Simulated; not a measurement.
**Stress against strain in Se**

```yaml
crystal:
  lattice:
    - [4.36620, 0.00000, 0.00000]
    - [-2.18310, 3.78124, 0.00000]
    - [0.00000, 0.00000, 4.95360]
  atoms:
    - { symbol: Se, position: [0.22540, 0.00000, 0.33333] }
    - { symbol: Se, position: [0.00000, 0.22540, 0.66667] }
    - { symbol: Se, position: [0.77460, 0.77460, 0.00000] }
```

Atom numbers follow the list: Se1, Se2, Se3.

The cell is COD entry 9012501, as deposited and not checked against the literature; nothing was relaxed.

Theory: DFT, PBEsol, all-electron LAPW, scalar-relativistic.

Settings: a Γ-centred 6×6×5 k mesh, Fermi–Dirac smearing of 0.03 eV, basis error target 1 meV/atom, no spin polarisation.

The strain is applied along the Cartesian axes of the cell as listed (γ is the engineering shear, twice εxy = εyz = εzx). Fractional coordinates are held (clamped ions).

σ is the change of stress from the unstrained cell, whose pressure is 0.17 GPa (positive in compression); in σ tension is positive, so slopes are stress–strain coefficients at that pressure.

Only quantities that a quadratic follows smoothly over the whole series are listed; rougher ones are left out.

```csv
γ,σxy (GPa),σyz (GPa)
-0.0300,-1.15,-1.55
-0.0100,-0.36,-0.50
0.0000,0.00,0.00
0.0100,0.34,0.48
0.0200,0.67,0.95
0.0300,0.97,1.40
```

Problem. Fit the series and read off the stiffness at zero strain.

Solution. Least-squares fits y = p0 + p1 x + p2 x² to the rows give σxy (GPa): p1 = 35.3, p2 = -100; σyz (GPa): p1 = 49.2, p2 = -82.

Problem. One run, at γ = -0.0200, is withheld. Predict its row.

Solution. The fits give -0.75, -1.02; the run gave -0.75, -1.02.

Cost: 7 timed runs behind this (inputs of 3 atoms) needed 1.7 to 3.4 min of wall time each (median 3.3 min), on one thread of Arm Neoverse V1. Launch command: `dft run input.yaml --threads 1 --pin off --max-ram 6144MiB --backend cpu --events-out ev --progress --plain --runs-dir out`. The hosts were shared, and the program was a development build.
